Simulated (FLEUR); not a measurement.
**TiRh3: band structure with LDA**

Crystal: TiRh3.

```
CELL_PARAMETERS angstrom
3.82200 0.00000 0.00000
0.00000 3.82200 0.00000
0.00000 0.00000 3.82200
ATOMIC_POSITIONS crystal
Rh 0.50000 0.50000 0.00000
Rh 0.50000 0.00000 0.50000
Rh 0.00000 0.50000 0.50000
Ti 0.00000 0.00000 0.00000
```

```yaml
Program: FLEUR MaX-R8.1 (later development tree)
Task: band structure
Functional: LDA
Potentials_or_basis: all-electron
Basis: FLAPW
Kmax: 4.14 1/bohr
k_mesh: 7 × 7 × 7
Occupations: fermi-dirac, width 0.05 eV
Spin: no spin polarisation
Gmax: 12.8 1/bohr
Muffin-tin_radii: Rh 2.37, Ti 2.37 bohr
lmax: Rh 9, Ti 9
lnonsphr: Rh 9, Ti 9
Local_orbitals_a_species: Rh 5, Ti 5
Max_iterations: 60
Mixing_factor: 0.05
Mixer: Anderson
Mixer_history: 15
Density_convergence: 1e-05 me/bohr^3
```

| Item | Value |
| --- | --- |
| Band gap along the path | none (metal or under the smearing width) |
| Valence electrons inside the program's atomic spheres | Rh 15.49; Ti 10.38 (radii Rh 2.37, Ti 2.37 bohr) |

Levels at the corners of the path, in eV from the Fermi level:
```
point  band 27  band 28  band 29  band 30  band 31  band 32  band 33  band 34  band 35  band 36
    Γ    -0.18    -0.18     0.86     1.33     1.33     1.33     2.68     2.68     3.34     3.34
    X    -1.59    -1.23    -1.08    -1.08    -0.89     0.12     1.07     1.07     1.33     1.72
    M    -2.39    -1.59    -1.50    -1.50    -1.12    -0.75    -0.71     1.47     1.47     1.58
    Γ    -0.18    -0.18     0.86     1.33     1.33     1.33     2.68     2.68     3.34     3.34
    R    -1.54    -1.54     0.90     0.90     0.90     1.01     1.13     1.13     1.13     2.55
    X    -1.59    -1.23    -1.08    -1.08    -0.89     0.12     1.07     1.07     1.33     1.72
    M    -2.39    -1.59    -1.50    -1.50    -1.12    -0.75    -0.71     1.47     1.47     1.58
    R    -1.54    -1.54     0.90     0.90     0.90     1.01     1.13     1.13     1.13     2.55
```

Core levels (eV from the Fermi level):
| atom | levels |
| --- | --- |
| 1 Rh | 1s1/2 -22992.5, 2s1/2 -3330.0, 2p1/2 -3084.9, 2p3/2 -2940.5, 3s1/2 -591.2, 3p1/2 -495.1, 3p3/2 -470.3, 3d3/2 -299.6, 3d5/2 -294.7 |
| 2 Rh | 1s1/2 -22992.5, 2s1/2 -3330.0, 2p1/2 -3084.9, 2p3/2 -2940.5, 3s1/2 -591.2, 3p1/2 -495.1, 3p3/2 -470.3, 3d3/2 -299.6, 3d5/2 -294.7 |
| 3 Rh | 1s1/2 -22992.5, 2s1/2 -3330.0, 2p1/2 -3084.9, 2p3/2 -2940.5, 3s1/2 -591.2, 3p1/2 -495.1, 3p3/2 -470.3, 3d3/2 -299.6, 3d5/2 -294.7 |
| 4 Ti | 1s1/2 -4849.3, 2s1/2 -529.7, 2p1/2 -442.0, 2p3/2 -436.2 |

It took 65 s on 1 thread of Arm Neoverse V2, on a shared host, peak memory 0.06 GiB.
